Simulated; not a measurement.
# Ti2O3 under strain: Field gradients at the nuclei

The cell is an entry of the Crystallography Open Database (COD), relaxed with PBE at fixed cell and then changed (z stretched by 1 %, ions relaxed).

```
Ti O
1.0
     2.57450    1.48639    4.59280
    -2.57450    1.48639    4.59280
     0.00000   -2.97278    4.59280
Ti O
4 6
Direct
  0.84576 0.84576 0.84576
  0.65424 0.65424 0.65424
  0.15424 0.15424 0.15424
  0.34576 0.34576 0.34576
  0.06218 0.43782 0.75000
  0.75000 0.06218 0.43782
  0.43782 0.75000 0.06218
  0.93782 0.56218 0.25000
  0.25000 0.93782 0.56218
  0.56218 0.25000 0.93782
```

Atoms are numbered from 1 in the order listed; like atoms form one site, named after its first atom.

The numbers come from a DFT calculation (PBE, plane waves and PAW, scalar-relativistic, collinear spin, 420 eV cutoff, Γ-centred 9×9×9 k-points, Fermi–Dirac smearing 0.05 eV). Start moments as typed (μB): 1 on each Ti, none on the rest.

C_Q = eQV_zz/h, which is 24.18 MHz for Q = 1 b and V_zz = 10²¹ V/m²; η = (V_xx − V_yy)/V_zz.

Ti-49: I = 7/2, Q = 247.0 mb; 17O: I = 5/2, Q = -25.58 mb. Q values from Pyykkö, Mol. Phys. 116, 1328 (2018).

Task: What field gradients does the calculation give at each kind of site?

Result: 

| site | atoms (order as listed) | first shell | V_xx, V_yy, V_zz (10²¹ V/m²) | η | C_Q (MHz) |
| --- | --- | --- | --- | --- | --- |
| Ti | 1, 2, 3, 4 | 6 O at 2.02–2.08 Å | 0.99, 0.99, -1.99 | 0.00 | -11.9 |
| O | 5, 6, 7, 8, 9, 10 | 4 Ti at 2.02–2.08 Å | 1.37, 1.43, -2.80 | 0.02 | 1.73 |

An axis of threefold or higher order runs through Ti, so V_zz lies along it and η is zero.

With no gap above 0.1 eV, as in a metal, the gradients converge slowly in k; expect changes of a tenth or more on a denser mesh. Semilocal functionals can leave a metal where correlation in the d or f shell opens a gap in the real compound, and that would change the values at and beside Ti. The start moments die out, and the run ends without spin.

The relaxation (3 steps) took 46 s of wall time (2.9 min of CPU time) and 1.2 GiB at its peak, on 4 threads of Intel Xeon Platinum 8259CL CPU @ 2.50GHz (Skylake/Cascade Lake) (x86_64; 16 cores open to the job, memory cap 8.0 GiB, no GPU), a shared host with a load of 0.4 a core.
